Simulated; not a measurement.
input.yaml for YSb

```yaml
crystal:
  lattice:
    - [0.0, 3.3778609731, 3.3778609731]
    - [3.3778609731, 0.0, 3.3778609731]
    - [3.3778609731, 3.3778609731, 0.0]
  atoms:
    - { symbol: "Y", position: [0.5, 0.5, 0.5] }
    - { symbol: Sb, position: [0.0, 0.0, 0.0] }
basis:
  ecutwfc: 420
kpoints:
  mp_grid: { grid: [4, 4, 4] }
hamiltonian:
  xc: pbe
scf:
  occupations: { method: gaussian, width: 0.1 }
output:
  forces: true
  stress: true
  eigenvalues: true
```

Command:

```bash
dft run input.yaml --threads 1 --pin off --max-ram 1331MiB --backend cpu --events-out ev --progress --plain --runs-dir out
```

From the log (HF is the Harris–Foulkes energy, dr2 the density residual in eV):

```text
Pseudopotential: Y, paw, valence charge 11, recommended cutoff 420 eV (normal)
Pseudopotential: Sb, paw, valence charge 15, recommended cutoff 420 eV (normal)
Crystal: 2 atoms, lattice volume = 77.082 Å³
Basis set: ecut = 420 eV, 1459 PW (Γ), exchange–correlation on 64×64×64 points (8 copies of the dense FFT grid, shifted against one another)
Bands: 17, of which v1, the nominal top of the filled ones, is band 13 counted from 1 (12 counted from 0)
Symmetry: 48 space group operations
Space group: Fm-3m (ITA 225), of the structure as read, at distance tolerance 4.3e-5 Å
k-points: 8 of 64
Initial density: superposition of atomic densities, corrected by the library's trained network
SCF iter   1: HF=-10334.872309 eV  Δρ=1.49e-3  dr2=3.15e-3
SCF iter   2: HF=-10334.871254 eV  Δρ=4.94e-4  dr2=2.72e-4
SCF iter   3: HF=-10334.871259 eV  Δρ=2.62e-4  dr2=3.39e-5
SCF iter   4: HF=-10334.871307 eV  Δρ=9.26e-5  dr2=3.53e-6
SCF iter   5: HF=-10334.871314 eV  Δρ=1.93e-5  dr2=1.95e-7
SCF iter   6: F=-10334.871315 eV  HF=-10334.871315 eV  Δρ=2.03e-6  dr2=1.81e-9
SCF 1 converged in 6 iterations: F = -10334.871315 eV  dr2 = 1.81e-9
SCF converged after 6 iterations
Free energy (F): -10334.871315 eV
E sigma→0 (E₀):  -10334.871219 eV
Entropy (-TS):   -0.000191 eV (-0.095 meV/atom)
Fermi energy:    7.229759 eV
--- Forces (eV/Å), atoms counted from 1 ---
  atom   1  Y      0.00000000    -0.00000000     0.00000000
  atom   2  Sb    -0.00000000     0.00000000    -0.00000000
--- Stress (GPa, compression-positive) ---
       -9.215084       0.000000      -0.000000
        0.000000      -9.215084      -0.000000
       -0.000000       0.000000      -9.215084
  P = ⅓ Tr σ = -9.2151 GPa (-92.151 kbar)
```

The inputs are trials, many of them unsound on purpose. Their numbers show the effect of the settings and aren't properties of the material.

Run times: of two timed runs behind this (PBE single point; inputs of 2 atoms), the shorter took 2.4 s of wall time and the longer 2.5 s, on one thread (processor not recorded). The program was a development build.
